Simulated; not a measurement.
Two states of CrCdF6

```yaml
crystal:
  lattice:
    - [2.57391, 1.48605, 4.69881]
    - [-2.57391, 1.48605, 4.69881]
    - [0.00000, -2.97210, 4.69881]
  atoms:
    - { symbol: Cd, position: [0.50000, 0.50000, 0.50000] }
    - { symbol: Cr, position: [0.00000, 0.00000, 0.00000] }
    - { symbol: F, position: [0.22000, 0.63000, 0.92500] }
    - { symbol: F, position: [0.92500, 0.22000, 0.63000] }
    - { symbol: F, position: [0.63000, 0.92500, 0.22000] }
    - { symbol: F, position: [0.78000, 0.37000, 0.07500] }
    - { symbol: F, position: [0.07500, 0.78000, 0.37000] }
    - { symbol: F, position: [0.37000, 0.07500, 0.78000] }
```

Method: r2SCAN; PAW, plane waves to 500 eV, 4×4×4 (shifted by 0.5, 0.5, 0.5 steps) mesh, fermi-dirac occupations (width 0.0849 eV), atoms fixed.

State A: Cr2 up (collinear spin). State B: no moments (no spin polarisation).

Compare the two self-consistent states.

State A is lower by 207.7 meV an atom at zero smearing; in free energy at this smearing B lies +189.2 meV an atom from A.

```tsv
state	free energy (meV/atom)	largest moment in a small sphere (μB)	net moment (μB/cell)	gap on mesh (eV)	pressure (GPa)	largest force (eV/Å)
A	0.0	1.65	2.00	0.70	-3.3	0.53
B	189.2	0.00	0.00	metal	-4.0	0.62
```

Origin: a database entry at a rescaled volume. Caveats: the Fermi level lies in a narrow band between gaps, which spin or distortion may split; the k mesh is coarse if the cell is a metal.

Of two timed runs behind this (inputs of 8 atoms), the shorter needed 67 s of wall time and the longer 87 s, on one thread (processor not recorded). The program was a development build.
